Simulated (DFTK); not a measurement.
Ir in DFTK: the effect of Hubbard term

Crystal: Ir.

```
Ir
1.0
     0.00000    1.91560    1.91560
     1.91560    0.00000    1.91560
     1.91560    1.91560    0.00000
Ir
1
Direct
  0.00000 0.00000 0.00000
```

Alike in all runs:

```yaml
Program: DFTK 0.8.2
Task: single point
Functional: PBEsol
Potentials_or_basis: dojo.nc.sr.pbe.v0_4_1.standard.upf (PBE)
Cutoff: 925 eV
k_mesh: 6 × 6 × 6
Occupations: fermi-dirac, width 0.05 eV
Spin: no spin polarisation
Start_of_the_occupations: half filled (the program's default)
Valence_electrons: Ir 17
SCF_tolerance_on_the_density: 1e-06
Symmetries_used: no
```

| Hubbard term | pressure (GPa) |
| --- | --- |
| Ir d U = 0 eV | ? |
| Ir d U = 1.5 eV | -0.2 |
| Ir d U = 3 eV | -0.2 |
| Ir d U = 4.5 eV | -0.4 |

Question: What does the run with Hubbard term Ir d U = 0 eV give?

Answer: Pressure 0.5 GPa.

Worked out: A straight line through the other rows of the pressure, of slope -0.0667 GPa per eV, extrapolates to -0.1 GPa, against the run's 0.5.

Caveats: all runs use coarse meshes; the Hubbard orbitals reach further out than in other programs, which can move energies by up to some tens of meV an atom; the potentials were made for another functional, which shifts forces and pressure; U without spin polarisation on a metal has little footing; the U is typed as a test and isn't derived for this compound.

Runs at the PBE level aren't shown here.

Run times: 4 timed runs behind this (PBEsol+U single point) took 2.7 to 3.1 min of wall time each, on one thread of AMD EPYC 9R45 (Zen 5). Launch command: `julia --threads=1 run.jl`. The hosts were shared with other jobs.
